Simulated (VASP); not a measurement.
# LaSe (Fm-3m) in VASP: further runs

One crystal, LaSe, is run at these levels: PBEsol, PBE+D4+U, PBE; tasks: single point, relaxation of the atoms.

Everything below comes from runs of VASP 6.6.1. Logs are shortened: lines on timing, memory, paths and dates and some standing lists are left out, and cuts for length are marked.

## 1. The crystal as given

It takes space group Fm-3m (No. 225, cubic). The conventional cell has a = 6.060 Å, b = 6.060 Å, c = 6.060 Å, α = 90.00°, β = 90.00°, γ = 90.00°. La (site symmetry m-3m) is surrounded by 6 Se at 3.03 Å. Around Se (site symmetry m-3m) lie 6 La at 3.03 Å.

## 2. Single point, PBEsol

Input file INCAR:

```
PREC = Accurate
ENCUT = 520
EDIFF = 1E-7
ISMEAR = 0
SIGMA = 0.05
LREAL = False
LASPH = True
NELM = 60
ALGO = Fast
ISIF = 2
LWAVE = False
LCHARG = False
GGA = PS
NBANDS = 16
```

Input file KPOINTS:

```
Automatic mesh
0
Gamma
  8 8 8
```

Input file POSCAR:

```
LaSe
1.0
    0.0000000000      3.0300000000      3.0300000000
    3.0300000000      0.0000000000      3.0300000000
    3.0300000000      3.0300000000      0.0000000000
La Se
1 1
Direct
    0.0000000000      0.0000000000      0.0000000000
    0.5000000000      0.5000000000      0.5000000000
```

Potentials or basis: VASP PAW PBE potentials, release 54 (La, Se).

Command:

```sh
$ cat potpaw_PBE.54/La/POTCAR potpaw_PBE.54/Se/POTCAR > POTCAR
$ mpirun -np 1 vasp_std > vasp.out
```

OUTCAR:

```text
PREC = Accurate
   ENCUT = 520
   EDIFF = 1E-7
   ISMEAR = 0
   LREAL = False
   LASPH = True
   NELM = 60
   ISIF = 2
   GGA = PS

 ion  position               nearest neighbor table
   1  0.000  0.000  0.000-   2 3.03   2 3.03   2 3.03   2 3.03   2 3.03   2 3.03
   2  0.500  0.500  0.500-   1 3.03   1 3.03   1 3.03   1 3.03   1 3.03   1 3.03

  LATTYP: Found a face centered cubic cell.
 ALAT       =     6.0600000000

  Lattice vectors:

 A1 = (   0.0000000000,   3.0300000000,   3.0300000000)
 A2 = (   3.0300000000,   0.0000000000,   3.0300000000)
 A3 = (   3.0300000000,   3.0300000000,   0.0000000000)

Analysis of symmetry for initial positions (statically):
=====================================================================
 Subroutine PRICEL returns:
 Original cell was already a primitive cell.

 Routine SETGRP: Setting up the symmetry group for a
 face centered cubic supercell.

 Subroutine GETGRP returns: Found 48 space group operations
 (whereof 48 operations were pure point group operations)
 out of a pool of 48 trial point group operations.

The static configuration has the point symmetry O_h .

Analysis of symmetry for dynamics (positions and initial velocities):
=====================================================================
 Subroutine PRICEL returns:
 Original cell was already a primitive cell.

 Routine SETGRP: Setting up the symmetry group for a
 face centered cubic supercell.

 Subroutine GETGRP returns: Found 48 space group operations
 (whereof 48 operations were pure point group operations)
 out of a pool of 48 trial point group operations.

The dynamic configuration has the point symmetry O_h .

 Subroutine INISYM returns: Found 48 space group operations
 (whereof 48 operations are pure point group operations),
 and found     1 'primitive' translations

----------------------------------------------------------------------------------------

                                     Primitive cell

  volume of cell :      55.6363

  direct lattice vectors                    reciprocal lattice vectors
     0.000000000  3.030000000  3.030000000    -0.165016502  0.165016502  0.165016502
     3.030000000  0.000000000  3.030000000     0.165016502 -0.165016502  0.165016502
     3.030000000  3.030000000  0.000000000     0.165016502  0.165016502 -0.165016502

  length of vectors
     4.285067094  4.285067094  4.285067094     0.285816965  0.285816965  0.285816965

  position of ions in fractional coordinates (direct lattice)
     0.000000000  0.000000000  0.000000000
     0.500000000  0.500000000  0.500000000

  ion indices of the primitive-cell ions
   primitive index   ion index
                 1           1
                 2           2

----------------------------------------------------------------------------------------

 KPOINTS: Automatic mesh

Automatic generation of k-mesh.
 Grid dimensions read from file:
 generate k-points for:    8    8    8

 Generating k-lattice:

  Cartesian coordinates                     Fractional coordinates (reciprocal lattice)
    -0.020627063  0.020627063  0.020627063     0.125000000  0.000000000  0.000000000
     0.020627063 -0.020627063  0.020627063     0.000000000  0.125000000  0.000000000
     0.020627063  0.020627063 -0.020627063     0.000000000  0.000000000  0.125000000

  Length of vectors
     0.035727121  0.035727121  0.035727121

  Shift w.r.t. Gamma in fractional coordinates (k-lattice)
     0.000000000  0.000000000  0.000000000

 Subroutine IBZKPT returns following result:
 ===========================================

 Found     29 irreducible k-points:

 Following reciprocal coordinates:
            Coordinates               Weight
  0.000000  0.000000  0.000000      1.000000
  0.125000  0.000000  0.000000      8.000000
  0.250000  0.000000  0.000000      8.000000
  0.375000  0.000000  0.000000      8.000000
  0.500000  0.000000  0.000000      4.000000
  0.125000  0.125000  0.000000      6.000000
[... 21 lines left out ...]
 -0.375000  0.500000  0.125000     12.000000
 -0.250000  0.500000  0.250000      6.000000
   k-points           NKPTS =     29   k-points in BZ     NKDIM =     29   number of bands    NBANDS=     16
   number of dos      NEDOS =    301   number of ions     NIONS =      2
   total plane-waves  NPLWV =  32768
   dimension x,y,z NGX =    32 NGY =   32 NGZ =   32
   dimension x,y,z NGXF=    64 NGYF=   64 NGZF=   64
   ions per type =               1   1
   NGX,Y,Z   is equivalent  to a cutoff of  12.41, 12.41, 12.41 a.u.
   NGXF,Y,Z  is equivalent  to a cutoff of  24.83, 24.83, 24.83 a.u.
 SYSTEM =  unknown system
   PREC   = accura    normal or accurate (medium, high low for compatibility)
   ISTART =      0    job   : 0-new  1-cont  2-samecut
   ICHARG =      2    charge: 1-file 2-atom 10-const
   ISPIN  =      1    spin polarized calculation?
   LNONCOLLINEAR =      F non collinear calculations
   LSORBIT =      F    spin-orbit coupling
   LASPH  =      T    aspherical Exc in radial PAW
   ENCUT  =  520.0 eV  38.22 Ry    6.18 a.u.   7.97  7.97  7.97*2*pi/ulx,y,z
   NELM   =     60;   NELMIN=  2; NELMDL= -5     # of ELM steps
   EDIFF  = 0.1E-06   stopping-criterion for ELM
   LREAL  =      F    real-space projection
   EDIFFG = 0.1E-05   stopping-criterion for IOM
   NSW    =      0    number of steps for IOM
   IBRION =     -1    ionic relax: 0-MD 1-quasi-New 2-CG
   NFREE  =      0    steps in history (QN), initial steepest desc. (CG)
   ISIF   =      2    stress and relaxation
   ISYM   =      2    0-nonsym 1-usesym 2-fastsym
   POTIM  = 0.5000    time-step for ionic-motion
   TEBEG  =    0.0;   TEEND  =   0.0 temperature during run
   PSTRESS=    0.0 pullay stress
   NELECT =      17.0000    total number of electrons
   NUPDOWN=      -1.0000    fix difference up-down
   EMIN   =  10.00;   EMAX   =-10.00  energy-range for DOS
   EFERMI =   0.00;   METHOD = LEGACY
   ISMEAR =     0;   SIGMA  =   0.05  broadening in eV -4-tet -1-fermi 0-gaus
   EFERMI_NEDOS =   21; number of points for ismear=-14 and -15
   IALGO  =     68    algorithm
   IMIX   =      4    mixing-type and parameters
     AMIX     =   0.40;   BMIX     =  1.00
     AMIX_MAG =   1.60;   BMIX_MAG =  1.00
  volume/ion in A,a.u.               =      27.82       187.73
  Fermi-wavevector in a.u.,A,eV,Ry     =   1.102652  2.083710 16.542530  1.215842
  Thomas-Fermi vector in A             =   2.239098
   LORBIT       =      0    0 simple, 1 ext, 2 COOP (PROOUT), +10 PAW based schemes
   GGA     = PS    functional components
   LHFCALC =     F    Hartree Fock is set to
   AEXX    =    0.0000 exact exchange contribution
   IVDW    =     0    specifies the selected vdW correction
   LEPSILON=     F    determine dielectric tensor
   LRPA    =     F    only Hartree local field effects (RPA)
 non-spin polarized calculation
 RMM-DIIS sequential band-by-band and
 Gauss-broadening in eV      SIGMA  =   0.05
  energy-cutoff  :      520.00
  volume of cell :       55.64
 maximum number of plane-waves:      1524
   NGX = 15   NGY = 15   NGZ = 15

 number of electron      17.0000001 magnetization

 Free energy of the ion-electron system (eV)
  ---------------------------------------------------
  ext. energy  EPLUGINS =         0.00000000
  ---------------------------------------------------
  free energy    TOTEN  =       -13.24567153 eV

  energy without entropy =      -13.24360807  energy(sigma->0) =      -13.24463980

 E-fermi :   7.8789     XC(G=0): -10.0219

 val. band max:        7.8644204185   @ k =   0.3750   0.1250   0.0000
 cond. band min:       7.9162704463   @ k =  -0.1250   0.1250   0.0000
 fundamental gap:      0.0518500279
 Fermi energy:         7.8788551467

 k-point     1 :       0.0000    0.0000    0.0000
  band No.  band energies     occupation
      1     -25.3351      2.00000
      2      -8.9225      2.00000
      3      -8.9225      2.00000
      4      -8.9225      2.00000
      5      -6.2387      2.00000
      6       4.9690      2.00000
[... 8 lines left out ...]
     15       9.1457      0.00000
     16       9.7718      0.00000

 k-point     2 :       0.1250    0.0000    0.0000
  band No.  band energies     occupation
      1     -25.3276      2.00000
      2      -9.1136      2.00000
      3      -8.9280      2.00000
      4      -8.9280      2.00000
      5      -6.0022      2.00000
      6       4.3699      2.00000
[... 8 lines left out ...]
     15       9.6094      0.00000
     16       9.7757      0.00000

 k-point     3 :       0.2500    0.0000    0.0000
  band No.  band energies     occupation
      1     -25.3096      2.00000
      2      -9.4889      2.00000
      3      -8.9411      2.00000
      4      -8.9411      2.00000
      5      -5.5099      2.00000
      6       3.3368      2.00000
[... 8 lines left out ...]
     15       9.7793      0.00000
     16       9.9501      0.00000

 k-point     4 :       0.3750    0.0000    0.0000
  band No.  band energies     occupation
      1     -25.2914      2.00000
      2      -9.7939      2.00000
      3      -8.9540      2.00000
      4      -8.9540      2.00000
      5      -5.0750      2.00000
      6       2.5428      2.00000
[... 8 lines left out ...]
     15       9.7844      0.00000
     16      10.3909      0.00000

 k-point     5 :       0.5000    0.0000    0.0000
  band No.  band energies     occupation
      1     -25.2838      2.00000
      2      -9.9070      2.00000
      3      -8.9593      2.00000
      4      -8.9593      2.00000
      5      -4.9033      2.00000
      6       2.2491      2.00000
[... 8 lines left out ...]
     15       9.7866      0.00000
     16      10.5758      0.00000

 k-point     6 :       0.1250    0.1250    0.0000
  band No.  band energies     occupation
      1     -25.3252      2.00000
      2      -9.1138      2.00000
      3      -8.9531      2.00000
      4      -8.9531      2.00000
      5      -5.9611      2.00000
      6       3.9248      2.00000
[... 8 lines left out ...]
     15       9.7974      0.00000
     16       9.8134      0.00000

 k-point     7 :       0.2500    0.1250    0.0000
  band No.  band energies     occupation
      1     -25.3107      2.00000
      2      -9.3759      2.00000
      3      -8.9801      2.00000
      4      -8.9642      2.00000
      5      -5.6450      2.00000
      6       3.2967      2.00000
[... 8 lines left out ...]
     15       9.7835      0.00000
     16       9.8847      0.00000

 k-point     8 :       0.3750    0.1250    0.0000
  band No.  band energies     occupation
      1     -25.2926      2.00000
      2      -9.6669      2.00000
      3      -8.9932      2.00000
      4      -8.9856      2.00000
      5      -5.2857      2.00000
      6       2.8203      2.00000
[... 8 lines left out ...]
     15       9.7688      0.00000
     16      10.0151      0.00000

 k-point     9 :       0.5000    0.1250    0.0000
  band No.  band energies     occupation
      1     -25.2815      2.00000
      2      -9.8265      2.00000
      3      -9.0181      2.00000
      4      -8.9849      2.00000
      5      -5.0665      2.00000
      6       2.5205      2.00000
[... 8 lines left out ...]
     15       9.7600      0.00000
     16      10.2093      0.00000
[... 267 lines left out ...]
 k-point    24 :      -0.3750    0.2500    0.1250
  band No.  band energies     occupation
      1     -25.2758      2.00000
      2      -9.7113      2.00000
      3      -9.1290      2.00000
      4      -9.0274      2.00000
      5      -5.2645      2.00000
      6       2.8451      2.00000
[... 8 lines left out ...]
     15       9.7275      0.00000
     16      10.2659      0.00000

 k-point    25 :       0.5000    0.3750    0.1250
  band No.  band energies     occupation
      1     -25.2762      2.00000
      2      -9.5130      2.00000
      3      -9.1446      2.00000
      4      -9.0978      2.00000
      5      -5.6591      2.00000
      6       3.4651      2.00000
[... 8 lines left out ...]
     15       9.7548      0.00000
     16      10.0560      0.00000

 k-point    26 :      -0.3750    0.3750    0.1250
  band No.  band energies     occupation
      1     -25.2702      2.00000
      2      -9.4943      2.00000
      3      -9.2481      2.00000
      4      -9.1210      2.00000
      5      -5.5776      2.00000
      6       3.3968      2.00000
[... 8 lines left out ...]
     15       9.7140      0.00000
     16      10.1027      0.00000

 k-point    27 :      -0.2500    0.3750    0.1250
  band No.  band energies     occupation
      1     -25.2725      2.00000
      2      -9.5564      2.00000
      3      -9.2518      2.00000
      4      -9.0664      2.00000
      5      -5.4369      2.00000
      6       3.1000      2.00000
[... 8 lines left out ...]
     15       9.7091      0.00000
     16      10.2908      0.00000

 k-point    28 :      -0.3750    0.5000    0.1250
  band No.  band energies     occupation
      1     -25.2679      2.00000
      2      -9.3993      2.00000
      3      -9.2249      2.00000
      4      -9.1770      2.00000
      5      -5.8440      2.00000
      6       4.0165      2.00000
[... 8 lines left out ...]
     15       9.7499      0.00000
     16      10.0714      0.00000

 k-point    29 :      -0.2500    0.5000    0.2500
  band No.  band energies     occupation
      1     -25.2677      2.00000
      2      -9.3112      2.00000
      3      -9.2896      2.00000
      4      -9.2896      2.00000
      5      -5.6141      2.00000
      6       3.3895      2.00000
[... 8 lines left out ...]
     15       9.7067      0.00000
     16      10.3035      0.00000

------------------------ aborting loop because EDIFF is reached ----------------------------------------

  FORCE on cell =-STRESS in cart. coord.  units (eV):
  Direction    XX          YY          ZZ          XY          YZ          ZX
  --------------------------------------------------------------------------------------
  -------------------------------------------------------------------------------------
  Total       -0.5095667     -0.5095667     -0.5095667      0.0000000      0.0000000     -0.0000000
  in kB      -14.6741763    -14.6741763    -14.6741763      0.0000000      0.0000000     -0.0000000
  external PRESSURE =     -14.6741763 kB  Pullay stress =       0.0000000 kB

 VOLUME and BASIS-vectors are now :
 -----------------------------------------------------------------------------
  energy-cutoff  :      520.00
  volume of cell :       55.64
      direct lattice vectors                 reciprocal lattice vectors
     0.000000000  3.030000000  3.030000000    -0.165016502  0.165016502  0.165016502
     3.030000000  0.000000000  3.030000000     0.165016502 -0.165016502  0.165016502
     3.030000000  3.030000000  0.000000000     0.165016502  0.165016502 -0.165016502

 POSITION                                       TOTAL-FORCE (eV/Angst)
 -----------------------------------------------------------------------------------
      0.00000      0.00000      0.00000         0.000000     -0.000000      0.000000
      3.03000      3.03000      3.03000         0.000000      0.000000      0.000000
 -----------------------------------------------------------------------------------
    total drift:                                0.000000     -0.000000     -0.000000

  FREE ENERGIE OF THE ION-ELECTRON SYSTEM (eV)
  ---------------------------------------------------
  free  energy   TOTEN  =       -13.2456715334 eV

  energy  without entropy=      -13.2436080728  energy(sigma->0) =      -13.24463980
```

It took 76 s on 1 thread of Intel Xeon Platinum 8488C (Sapphire Rapids), shared host; peak memory 0.2 GiB.

What came out:

```
Free energy            : -13.2457 eV
Pressure               : -1.5 GPa
Band gap on the k mesh : none (metal or under the smearing width)
```

Levels at points of the mesh, in eV from the Fermi level:
```tsv
k point	band 5	band 6	band 7	band 8	band 9	band 10	band 11	band 12
(0.00, 0.00, 0.00)	-14.12	-2.91	-2.91	-2.91	0.09	0.09	0.09	1.00
(0.50, 0.00, 0.00)	-12.78	-5.63	-4.46	-4.46	1.01	1.43	1.43	1.73
(0.50, 0.50, 0.00)	-13.95	-3.71	-3.10	-3.10	-1.81	1.57	1.58	1.69
```

Caveat: the PAW data sets were made with another functional, which shifts forces and pressure a little.

## 3. Single point, PBEsol

Input file run.py:

```python
from ase.calculators.vasp import Vasp
from ase.dft.bandgap import bandgap
from ase.io import read

atoms = read('LaSe.xyz')
calc = Vasp(
    directory='calc',
    xc='pbesol',
    pp='PBE',
    setups='recommended',
    pp_version='54',
    prec='Accurate',
    encut=520,
    ediff=1e-06,
    ismear=0,
    sigma=0.05,
    lreal=False,
    lasph=True,
    nelm=60,
    algo='Fast',
    isif=2,
    lwave=False,
    lcharg=False,
    kpts=[8, 8, 8],
    gamma=True,
    nbands=16,
)
atoms.calc = calc

print('energy (eV):', atoms.get_potential_energy())
print('free energy (eV):', atoms.get_potential_energy(force_consistent=True))
print('forces (eV/A):')
print(atoms.get_forces())
print('stress (eV/A^3, Voigt):', atoms.get_stress())
print('Fermi level (eV):', calc.get_fermi_level())
gap, top, bottom = bandgap(calc)
print('band gap (eV):', gap, 'from (spin, k, band)', top, 'to', bottom)
```

Input file LaSe.xyz:

```xyz
2
Lattice="0.0000000000 3.0300000000 3.0300000000 3.0300000000 0.0000000000 3.0300000000 3.0300000000 3.0300000000 0.0000000000" Properties=species:S:1:pos:R:3 pbc="T T T"
La     0.0000000000      0.0000000000      0.0000000000
Se     3.0300000000      3.0300000000      3.0300000000
```

Potentials or basis: VASP PAW PBE potentials, release 54 (La, Se).

Command:

```sh
$ python run.py
```

Log:

```text
energy (eV): -13.24463714
free energy (eV): -13.2456688
forces (eV/A):
[[-0.  0.  0.]
 [ 0. -0. -0.]]
stress (eV/A^3, Voigt): [ 0.00914993  0.00914993  0.00914993  0.         -0.         -0.        ]
Fermi level (eV): 7.87883528
band gap (eV): 0.0 from (spin, k, band) (None, None, None) to (None, None, None)
```

OUTCAR:

```text
ENCUT = 520.000000
   EDIFF = 1.00e-06
   GGA = PS
   PREC = Accurate
   ISIF = 2
   ISMEAR = 0
   NELM = 60
   LASPH = .TRUE.
   LREAL = .FALSE.

 ion  position               nearest neighbor table
   1  0.000  0.000  0.000-   2 3.03   2 3.03   2 3.03   2 3.03   2 3.03   2 3.03
   2  0.500  0.500  0.500-   1 3.03   1 3.03   1 3.03   1 3.03   1 3.03   1 3.03

  LATTYP: Found a face centered cubic cell.
[... 753 lines left out ...]
  in kB      -14.6597991    -14.6597991    -14.6597991      0.0000000     -0.0000000      0.0000000
  external PRESSURE =     -14.6597991 kB  Pullay stress =       0.0000000 kB

 VOLUME and BASIS-vectors are now :
 -----------------------------------------------------------------------------
  energy-cutoff  :      520.00
  volume of cell :       55.64
      direct lattice vectors                 reciprocal lattice vectors
     0.000000000  3.030000000  3.030000000    -0.165016502  0.165016502  0.165016502
     3.030000000  0.000000000  3.030000000     0.165016502 -0.165016502  0.165016502
     3.030000000  3.030000000  0.000000000     0.165016502  0.165016502 -0.165016502

 POSITION                                       TOTAL-FORCE (eV/Angst)
 -----------------------------------------------------------------------------------
      0.00000      0.00000      0.00000        -0.000000      0.000000      0.000000
      3.03000      3.03000      3.03000         0.000000     -0.000000     -0.000000
 -----------------------------------------------------------------------------------
    total drift:                                0.000000     -0.000000     -0.000000

  FREE ENERGIE OF THE ION-ELECTRON SYSTEM (eV)
  ---------------------------------------------------
  free  energy   TOTEN  =       -13.2456688035 eV

  energy  without entropy=      -13.2436054816  energy(sigma->0) =      -13.24463714
```

INCAR:

```text
ENCUT = 520.000000
SIGMA = 0.050000
EDIFF = 1.00e-06
ALGO = Fast
GGA = PS
PREC = Accurate
ISIF = 2
ISMEAR = 0
NBANDS = 16
NELM = 60
LASPH = .TRUE.
LCHARG = .FALSE.
LWAVE = .FALSE.
LREAL = .FALSE.
```

It took 48 s on 1 thread of Intel Xeon Platinum 8488C (Sapphire Rapids), shared host; peak memory 0.2 GiB.

Results:

```
Free energy            : -13.2457 eV
Pressure               : -1.5 GPa
Band gap on the k mesh : none (metal or under the smearing width)
```

Caveat: the PAW data sets were made with another functional, which shifts forces and pressure a little.

[end of part 1 of 2]
